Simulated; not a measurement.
A plane-wave DFT run (scalar-relativistic PAW potentials unless the input names others): input and command.

```yaml
crystal:
  lattice:
    - [0.0, 1.9596681, 1.9596681]
    - [1.9596681, 0.0, 1.9596681]
    - [1.9596681, 1.9596681, 0.0]
  atoms:
    - { symbol: Mo, position: [0.0, 0.0, 0.0] }
basis:
  ecutwfc: 420
kpoints:
  mp_grid: { grid: [18, 18, 18] }
hamiltonian:
  xc: pbesol
scf:
  occupations: { method: gaussian, width: 0.1 }
  mixing: { algorithm: anderson, beta: 0.95, ndim: 1, preconditioner: none }
  max_iter: 100
output:
  forces: true
  eigenvalues: true
  stress: true
```

```bash
dft run input.yaml --threads 1 --pin off --max-ram 1331MiB --backend cpu --events-out ev --progress --plain --runs-dir out
```

Abridged log:
```
Basis set: ecut = 420 eV, 283 PW (Γ), exchange–correlation on 40×40×40 points (8 copies of the dense FFT grid, shifted against one another)
Bands: 11, of which v1, the nominal top of the filled ones, is band 7 counted from 1 (6 counted from 0)
Symmetry: 48 space group operations
k-points: 195 of 5832
SCF iter   1: F=—  HF=-4897.026338 eV  |F-HF|=—  |Δ(HF+E_count)|=         —  Δρ=3.53e-3  dr2=6.72e-4  ethr=1.77e-3  ⟨swp⟩=5.0  Hψ=12657  notcnv=0
SCF iter   2: F=—  HF=-4897.026375 eV  |F-HF|=—  |Δ(HF+E_count)|=   3.69e-5  Δρ=3.87e-4  dr2=7.18e-6  ethr=4.80e-6  ⟨swp⟩=2.6  Hψ=4721  notcnv=0
SCF iter   3: F=—  HF=-4897.026375 eV  |F-HF|=—  |Δ(HF+E_count)|=   2.11e-8  Δρ=7.64e-5  dr2=9.52e-7  ethr=7.14e-10  ⟨swp⟩=6.9  Hψ=11378  notcnv=0
SCF iter   4: F=—  HF=-4897.026375 eV  |F-HF|=—  |Δ(HF+E_count)|=   6.61e-8  Δρ=6.95e-5  dr2=7.30e-7  ethr=6.80e-9  ⟨swp⟩=2.0  Hψ=3507  notcnv=0
SCF iter   5: F=—  HF=-4897.026375 eV  |F-HF|=—  |Δ(HF+E_count)|=   5.16e-8  Δρ=6.34e-5  dr2=6.05e-7  ethr=5.21e-9  ⟨swp⟩=2.0  Hψ=3508  notcnv=0
SCF iter   6: F=—  HF=-4897.026375 eV  |F-HF|=—  |Δ(HF+E_count)|=   4.29e-8  Δρ=5.79e-5  dr2=5.03e-7  ethr=4.32e-9  ⟨swp⟩=2.0  Hψ=3508  notcnv=0
SCF iter   7: F=—  HF=-4897.026375 eV  |F-HF|=—  |Δ(HF+E_count)|=   3.57e-8  Δρ=5.28e-5  dr2=4.19e-7  ethr=3.59e-9  ⟨swp⟩=2.0  Hψ=3508  notcnv=0
SCF iter   8: F=—  HF=-4897.026375 eV  |F-HF|=—  |Δ(HF+E_count)|=   2.97e-8  Δρ=4.82e-5  dr2=3.48e-7  ethr=2.99e-9  ⟨swp⟩=2.0  Hψ=3508  notcnv=0
SCF iter   9: F=—  HF=-4897.026375 eV  |F-HF|=—  |Δ(HF+E_count)|=   2.47e-8  Δρ=4.39e-5  dr2=2.90e-7  ethr=2.49e-9  ⟨swp⟩=2.0  Hψ=3508  notcnv=0
SCF iter  10: F=—  HF=-4897.026375 eV  |F-HF|=—  |Δ(HF+E_count)|=   2.05e-8  Δρ=4.01e-5  dr2=2.41e-7  ethr=2.07e-9  ⟨swp⟩=2.0  Hψ=3508  notcnv=0
SCF iter  11: F=—  HF=-4897.026375 eV  |F-HF|=—  |Δ(HF+E_count)|=   1.71e-8  Δρ=3.65e-5  dr2=2.01e-7  ethr=1.72e-9  ⟨swp⟩=2.0  Hψ=3508  notcnv=0
SCF iter  12: F=—  HF=-4897.026375 eV  |F-HF|=—  |Δ(HF+E_count)|=   1.42e-8  Δρ=3.33e-5  dr2=1.67e-7  ethr=1.43e-9  ⟨swp⟩=2.0  Hψ=3508  notcnv=0
SCF iter  13: F=—  HF=-4897.026375 eV  |F-HF|=—  |Δ(HF+E_count)|=   1.18e-8  Δρ=3.04e-5  dr2=1.39e-7  ethr=1.19e-9  ⟨swp⟩=2.0  Hψ=3508  notcnv=0
SCF iter  14: F=—  HF=-4897.026375 eV  |F-HF|=—  |Δ(HF+E_count)|=   9.84e-9  Δρ=2.77e-5  dr2=1.16e-7  ethr=9.92e-10  ⟨swp⟩=2.0  Hψ=3508  notcnv=0
SCF iter  15: F=-4897.026375 eV  HF=-4897.026375 eV  |F-HF|=8.18e-8  |Δ(HF+E_count)|=   8.15e-9  Δρ=2.53e-5  dr2=9.63e-8  ethr=7.14e-10  ⟨swp⟩=5.0  Hψ=9922  notcnv=0
SCF 1 converged in 15 iterations: F = -4897.026375 eV  dr2 = 9.63e-8
SCF converged after 15 iterations
Stability not checked: this state was not tested for a lower state beside it, because the mixer in use, unlike msr1, does not test its closes by its own steps (another_mixer; see scf.mixing.algorithm and scf.lower_state_search)
Free energy (F): -4897.026375 eV
Harris-Foulkes:  -4897.026375 eV  (|F-HF|=8.18e-8)
Internal energy: -4897.020307 eV  (E = F + TS)
E sigma→0 (E₀):  -4897.023341 eV
Entropy (-TS):   -0.006068 eV (-6.068 meV/atom)
Fermi energy:    21.448179 eV
--- Forces (eV/Å), atoms counted from 1 ---
  atom   1  Mo     0.00000000     0.00000000     0.00000000
--- Stress (GPa, compression-positive) ---
        8.644154       0.000000       0.000000
        0.000000       8.644154       0.000000
        0.000000       0.000000       8.644154
  P = ⅓ Tr σ = 8.6442 GPa (86.442 kbar)
```

One setting here is unusual or wrong in general: mixing far too strong (scf.mixing: not typed → {"algorithm": "anderson", "beta": 0.95, "ndim": 1, "preconditioner": "none"}). For this cell it did little harm to the result: the run converged in 15 SCF iterations (reference: 6) with an energy at zero smearing within 0.01 meV/atom of the reference's, pressure 8.64 GPa, largest force 0.000 eV/Å, no gap on the mesh. A reference run from the same start on usual settings converged with pressure 8.65 GPa, largest force 0.000 eV/Å, no gap on the mesh.

Time and hardware: of two timed runs behind this, the shorter took 4.2 s of wall time and the longer 6.9 s, on one thread (processor not recorded). For example: PBEsol single point, 4.2 s. The program was a development build.
